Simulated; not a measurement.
HfPd:

```
CELL_PARAMETERS angstrom
3.30558 0.00000 0.00000
0.00000 3.30558 0.00000
0.00000 0.00000 3.30558
ATOMIC_POSITIONS crystal
Hf 0.00000 0.00000 0.00000
Pd 0.50000 0.50000 0.50000
```

The cell comes from a database or a generator and needn't be the stable form of this composition.

* Program: an electronic-structure code
* Task: relaxation of cell and atoms
* Functional: revPBE
* Potentials or basis: built-in PAW
* Cutoff: 420 eV (not typed: the program's choice for these potentials)
* k mesh: 8 × 8 × 8
* Occupations: fermi-dirac, width 0.05 eV
* Spin: no spin polarisation

At the start: volume 18.06 Å³/atom.

Q: How do energy, volume and symmetry change on relaxing?

A: It ends after 4 steps and the volume is 18.82 Å³/atom (+4.2 %); space group Pm-3m (No. 221, to 0.05 Å).

Step by step:
```tsv
step	energy change (eV)	largest force (eV/Å)	volume (Å³)
1	0.0000	0.0000	36.12
2	-0.0277	0.0000	37.88
3	-0.0286	0.0000	37.63
4	-0.0291	0.0000	37.63
```

Final structure:
```
Hf Pd
1.0
     3.35107    0.00000    0.00000
     0.00000    3.35107    0.00000
     0.00000    0.00000    3.35107
Hf Pd
1 1
Direct
  0.00000 0.00000 0.00000
  0.50000 0.50000 0.50000
```

Caveat: the plane-wave basis is chosen anew once the cell has moved, so the energies of steps on either side of that aren't comparable; the PAW data sets come from PBE, with cores solved anew for the run's functional, which leaves a small shift of forces and pressure.

Run time: the revPBE cell relaxation behind this (2 atoms in its input) took 2.3 s (wall time) on 2 threads of AMD EPYC 9R45 (Zen 5), with a peak memory of 0.41 GiB. Launch command: `dft run input.yaml --threads 2 --pin off --max-ram 5632MiB --backend cpu --events-out ev --progress --plain --runs-dir out`. The host was shared, and the program was a development build.
